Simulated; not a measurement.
# InGaN2: the cost of one run

Method: DFT PBEsol, scalar-relativistic, plane waves, PAW.

16 further runs of the same task are left out: 16 set aside as unsound or not needed.

### Step 1. The starting structure

It takes space group P3m1 (No. 156, trigonal). Conventional cell: a = 3.354 Å, b = 3.354 Å, c = 5.501 Å, α = 90.00°, β = 90.00°, γ = 120.00°. In (site symmetry 3m) has 4 N at 2.10 to 2.17 Å as nearest neighbours. Around Ga (site symmetry 3m) lie 4 N at 1.92 to 2.02 Å. N (site symmetry 3m) is surrounded by 1 Ga at 1.92 Å and 3 In at 2.10 Å. N (site symmetry 3m) has 3 Ga at 2.02 Å and 1 In at 2.17 Å as nearest neighbours.

As a file:

```
CELL_PARAMETERS angstrom
3.35381 0.00000 0.00000
-1.67691 2.90449 0.00000
0.00000 0.00000 5.50056
ATOMIC_POSITIONS crystal
In 0.00000 0.00000 0.99710
Ga 0.66667 0.33333 0.49590
N 0.66667 0.33333 0.14605
N 0.00000 0.00000 0.60255
```

It goes back to an entry of the Materials Project, which need not be the stable form.

It is the result of an earlier relaxation at this level (volume 13.40 Å³/atom; gap on the mesh: 0.31 eV).

### Step 2. Plan of the line

The energy is mapped over the lattice constants a and c of the conventional cell.

The axes are (1) lattice constant a (and b): 7 values from 3.253 to 3.454 Å; (2) lattice constant c: 7 values from 5.061 to 5.941 Å.

Nothing else is relaxed (fractional coordinates fixed). Energies count from the relaxed crystal. Points are written as (first, second).

### Step 3. Point (3.253 Å, 5.061 Å)

Contents of input.yaml:

```yaml
crystal:
  lattice:
    - [3.2532, 0.0, 0.0]
    - [-1.6266, 2.8173538436, 0.0]
    - [0.0, 0.0, 5.0605]
  atoms:
    - { symbol: In, position: [0.0, 0.0, 0.9971012173] }
    - { symbol: Ga, position: [0.6666666667, 0.3333333333, 0.4959017442] }
    - { symbol: "N", position: [0.6666666667, 0.3333333333, 0.1460468452] }
    - { symbol: "N", position: [0.0, 0.0, 0.6025491933] }
basis:
  ecutwfc: 520.0
kpoints:
  mp_grid: { grid: [12, 12, 6] }
hamiltonian:
  xc: pbesol
  pseudopotentials: { kind: paw, paw: { folder: soft_1 } }
scf:
  occupations: { method: gaussian, width: 0.03 }
output:
  forces: true
  stress: true
  eigenvalues: true
  write_density: true
  write_potential: true
  elf: true
  volumetric_format: npy
```

Started as:

```
$ dft run input.yaml --threads 1 --pin off --max-ram 2048MiB --backend cpu --events-out ev --progress --plain --runs-dir out
```

Q: Estimate wall time and peak memory on 1 thread of Intel Xeon Platinum 8175M at 2.50GHz (Skylake/Cascade Lake), shared host.

About 22 s, with a peak of 0.48 GiB.
